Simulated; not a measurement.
## Polymorphs of Sm₂C₃

All numbers below come from an electronic-structure code, DFT PBE, scalar-relativistic, plane waves, PAW, and for the lanthanide a 4f-in-core norm-conserving potential. Settings: cutoff 690 eV, Γ-centred meshes spaced at most about 0.3 Å⁻¹, and about 0.25 Å⁻¹ or finer for metals (2π included), Gaussian smearing. No spin polarisation.

The zero of energy is the elements' standard structures at the same level; no fitted shifts are applied.

Temperature and zero-point effects are left out. Only the structures computed here compete, so a lower one can exist. The reference form of C is held partly by dispersion forces, which this level lacks.

Invented guesses and database cells were relaxed alike, and ends that match in structure were merged. ΔE counts from the first row. Coordination counts C atoms around Sm (those within 1.25 times the shortest such distance or 1.15 times the sum of covalent radii, 1.27 where that leaves under three; a plus sign parts nearer from farther groups; a slash parts the counts of unlike sites). The ends were matched against large subsets of the Crystallography Open Database and the Materials Project, so a missing match doesn't prove that a structure is unreported.

```csv
#,reached from,type and space group,atoms,Å³/atom,coordination,ΔE (meV/atom),gap on mesh (eV),in databases
1,a Materials Project cell,I-43d (No. 220),20,15.1,Sm 9,0,0.00,Materials Project
2,random cell,P4/mmm (No. 123),5,19.1,Sm 4,303,0.00,no match
3,random cell,I4/mmm (No. 139),5,15.0,Sm 2+8,361,0.00,no match
4,Si2Rh3 type (P-3m1),P-3m1 (No. 164),5,16.5,Sm 8,1300,0.00,no match
5,random cell,P6/mmm (No. 191),5,17.1,Sm 1+6,1536,0.00,no match
6,random cell,Pm-3m (No. 221),5,17.5,Sm 6/12,1859,0.00,no match
```

The lowest: Space group I-43d (No. 220), cubic, a = 8.453 Å. Around Sm lie 6 C at 2.58–2.70 Å and 3 C at 2.89 Å; C is surrounded by 1 C at 1.33 Å, 4 Sm at 2.58–2.70 Å and 2 Sm at 2.89 Å. Its energy over the elements is −0.21 eV/atom. A negative formation energy is needed for stability but isn't enough: competing phases decide. Materials Project cells can be hypothetical, and an observed structure of this formula, if there is one, may be missing.

```cif
data_structure
_symmetry_space_group_name_H-M 'I-43d'
_symmetry_Int_Tables_number 220
_cell_length_a 8.4526
_cell_length_b 8.4526
_cell_length_c 8.4526
_cell_angle_alpha 90.000
_cell_angle_beta 90.000
_cell_angle_gamma 90.000
_cell_volume 603.90
loop_
_atom_site_label
_atom_site_type_symbol
_atom_site_symmetry_multiplicity
_atom_site_Wyckoff_symbol
_atom_site_fract_x
_atom_site_fract_y
_atom_site_fract_z
_atom_site_occupancy
Sm1 Sm 16 c 0.94895 0.44895 0.05105 1
C1 C 24 d 0.25000 0.45377 0.00000 1
```

The second: Space group P4/mmm (No. 123), tetragonal, a = 3.414 Å, c = 8.190 Å. Sm has 4 C at 2.56 Å; C on a site of symmetry 4mm has 1 C at 1.33 Å and 4 Sm at 2.56 Å; C on a site of symmetry 4/mmm has 2 C at 1.33 Å. Counting C atoms around Sm, the first has Sm 9 and the second has Sm 4. The first holds C–C pairs (shortest 1.33 Å); the second holds C–C units of three or more atoms (shortest 1.33 Å). Cells relaxed within their symmetry can be saddle points. Some structure types and database cells were kept out of the candidates from the start, so a known form may be missing.

The lanthanide is trivalent by construction, without f bands, f moments or other valences. The reference runs of the other elements, and any phases without the lanthanide, used 420 eV, which shifts energies against them by under 10 meV/atom. The lanthanide's reference is the lowest of its hcp, dhcp and fcc cells.
